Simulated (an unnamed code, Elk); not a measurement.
W: Fourier components of the all-electron density

```
W
1.0
     0.00000    2.03000    2.03000
     2.03000    0.00000    2.03000
     2.03000    2.03000    0.00000
W
1
Direct
  0.00000 0.00000 0.00000
```

The cell comes from COD entry 1534935, which wasn't checked; take it as a given geometry.

Spin–orbit coupling is left out, though it moves levels of the heavy atoms by tenths of an eV or more.

The calculation used Elk 11.2.3 with local patches, DFT, PBE, all-electron APW+lo, Dirac cores, scalar-relativistic bands.

The runs use a Γ-centred 14×14×14 k mesh, Fermi–Dirac smearing of 0.0816 eV, R·Kmax = 8 on the mean sphere radius, lmax = 10, no spin polarisation; the unnamed code's LAPW agrees with Elk's plain run of this crystal in finding no gap (where the two part, Elk's levels and gaps are left out).

|F| is in electrons for the cell listed above (1 atom), for atoms at rest (no thermal factor, no anomalous dispersion); h k l refer to that cell's reciprocal vectors, one member of each set of equal d and |F|.

Task: List the first reflections with d and |F|.

Result: 
```csv
h k l,count,d (Å),sin θ/λ (1/Å),F modulus (e)
1 0 0,8,2.3440,0.213,61.33
0 1 1,6,2.0300,0.246,58.94
1 -1 0,12,1.4354,0.348,52.39
1 -1 1,24,1.2241,0.408,48.69
0 0 2,8,1.1720,0.427,47.69
2 2 0,6,1.0150,0.493,43.98
2 -1 0,24,0.9314,0.537,41.83
1 2 -1,24,0.9078,0.551,41.14
3 1 0,24,0.8287,0.603,38.76
1 -2 -2,24,0.7813,0.640,37.18
3 3 3,8,0.7813,0.640,37.22
2 0 -2,12,0.7177,0.697,34.96
1 -2 2,48,0.6863,0.729,33.77
1 1 4,24,0.6767,0.739,33.41
0 3 3,6,0.6767,0.739,33.38
3 2 -1,24,0.6419,0.779,32.00
4 3 4,24,0.6191,0.808,31.06
2 -2 -2,24,0.6121,0.817,30.75
0 0 4,8,0.5860,0.853,29.63
0 3 4,24,0.5685,0.879,28.83
```

Task: What is F(000)?

Result: The number of electrons in the cell, 74.

Wall time: unnamed code, 25 s on one thread of Arm Neoverse V2. Time covers all that its run computed. Some hosts were shared with other jobs. The unnamed code was a development build.
